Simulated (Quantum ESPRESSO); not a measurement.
Wanted: the native input for a Quantum ESPRESSO 7.5 run.

| Quantity | Value |
| --- | --- |
| Task | single point |
| Functional | PBE |
| Potentials or basis | SSSP 1.3 efficiency PBE |
| Cutoff | 748 eV |
| Density cutoff | 5987 eV |
| k mesh | 8 × 7 × 4 |
| Occupations | fermi-dirac, width 0.05 eV |
| Spin | no spin polarisation |
| Mixing beta | 0.5 |
| Most SCF iterations | 120 |
| SCF threshold | 1.2e-09 Ry |

The system is TiClO.

```xyz
6
Lattice="3.3800 0.0000 0.0000 0.0000 3.7900 0.0000 0.0000 0.0000 8.0300" Properties=species:S:1:pos:R:3 pbc="T T T"
Ti    1.6945    0.0200    7.0458
Ti    0.0307    1.9123    0.9546
Cl   -0.0580    0.0139    5.5036
Cl    1.6996    1.8855    2.5778
O    -0.0095    0.0231    0.4982
O     1.6655    1.9156    7.5258
```

The cell isn't the ideal one: atoms moved at random, drawn with an rms of 0.05 Å.

One way to write it, as run:

pw.in

```
&CONTROL
  calculation = 'scf'
  prefix = 'pwscf'
  outdir = './tmp'
  pseudo_dir = './pseudo'
  tprnfor = .true.
  tstress = .true.
  disk_io = 'nowf'
/
&SYSTEM
  ibrav = 0
  nat = 6
  ntyp = 3
  ecutwfc = 55
  ecutrho = 440
  nbnd = 34
  occupations = 'smearing'
  smearing = 'fd'
  degauss = 0.00367493
/
&ELECTRONS
  conv_thr = 1.2d-09
  electron_maxstep = 120
  mixing_beta = 0.5
/
ATOMIC_SPECIES
Ti    47.8670 ti_pbe_v1.4.uspp.F.UPF
Cl    35.4500 cl_pbe_v1.4.uspp.F.UPF
O     15.9990 O.pbe-n-kjpaw_psl.0.1.UPF
CELL_PARAMETERS angstrom
   3.3800000000    0.0000000000    0.0000000000
   0.0000000000    3.7900000000    0.0000000000
   0.0000000000    0.0000000000    8.0300000000
ATOMIC_POSITIONS crystal
Ti     0.5013440000    0.0052640000    0.8774400000
Ti     0.0090920000    0.5045760000    0.1188760000
Cl    -0.0171600000    0.0036610000    0.6853790000
Cl     0.5028430000    0.4974930000    0.3210220000
O     -0.0027980000    0.0060830000    0.0620440000
O      0.4927570000    0.5054310000    0.9372060000
K_POINTS automatic
8 7 4 0 0 0
```

Potentials or basis: SSSP 1.3 efficiency PBE.

Command:

```console
$ OMP_NUM_THREADS=1 mpirun -n 2 pw.x -nk 2 -in pw.in > pw.out
```

It gave:

| Quantity | Value |
| --- | --- |
| Pressure | 3.0 GPa |
| Largest force | 2.321 eV/Å |
| Band gap on the k mesh | none (metal or under the smearing width) |

Caveat: the cell's inner coordinates are idealised or old, which leaves forces on the atoms; semilocal functionals often make such compounds metallic where correlation or magnetic order opens a gap, which also shifts bond lengths.

Wall time 3.7 min on 2 MPI ranks on Arm Neoverse V1, on a shared host, peak memory 0.84 GiB a rank.
